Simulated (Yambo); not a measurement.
RbH in Yambo: convergence with bands in self energy

Crystal: RbH.

```
Rb H
1.0
     0.00000    3.01850    3.01850
     3.01850    0.00000    3.01850
     3.01850    3.01850    0.00000
Rb H
1 1
Cartesian
  0.0000 0.0000 0.0000
  3.0185 3.0185 3.0185
```

```yaml
Program: Yambo 5.3.0
Task: G0W0 quasiparticle levels
Functional: LDA
Potentials_or_basis: PseudoDojo 0.4.1 SR LDA standard
Cutoff: 1007 eV
Density_cutoff: 4027 eV
k_mesh: 6 × 6 × 6
Occupations: fixed
Spin: no spin polarisation
k_mesh_of_the_self-consistent_run: 8 × 8 × 8
Form_of_the_LDA: PW92
Random_integration_of_the_Coulomb_term: yes
Direction_of_the_field_or_of_q_to_0: x + y + z
Broadening: 0.1 eV
States_corrected: Γ and the k points of the band edges
Frequency_dependence_of_W: plasmon pole
Terminator_of_the_band_sum_in_the_self-energy: none
Quasiparticle_equation: linearised (Newton)
Imaginary_frequency_of_the_plasmon-pole_fit: 27.2114 eV
Bands_in_the_response: 155
Bands_in_the_self-energy: 25
Cutoff_of_the_response_matrix: 6 Ry
Cutoff_of_exchange_and_Vxc: 74 Ry
Bands_corrected_first_last: "[5, 6]"
```

These are the settings of the first run; the series varies bands in self energy, with any setting tied to it.

```csv
bands in self energy,quasiparticle gap at the points computed (eV)
25,5.010
45,5.088
85,5.120
155,5.121
```

Against the tightest run, the quasiparticle gap at the points computed stays within 0.05 eV from 45 on. The tightest run that finished is the yardstick and may itself not be fully converged.

Caveat, for the tightest run too: this version prints the column dSc/dw multiplied by 27.2.

Run times: 4 timed runs behind this (inputs of 2 atoms) took 19 to 91 s of wall time each, on one thread of Arm Neoverse V1. The hosts were shared with other jobs. The ground-state runs before Yambo's aren't counted.
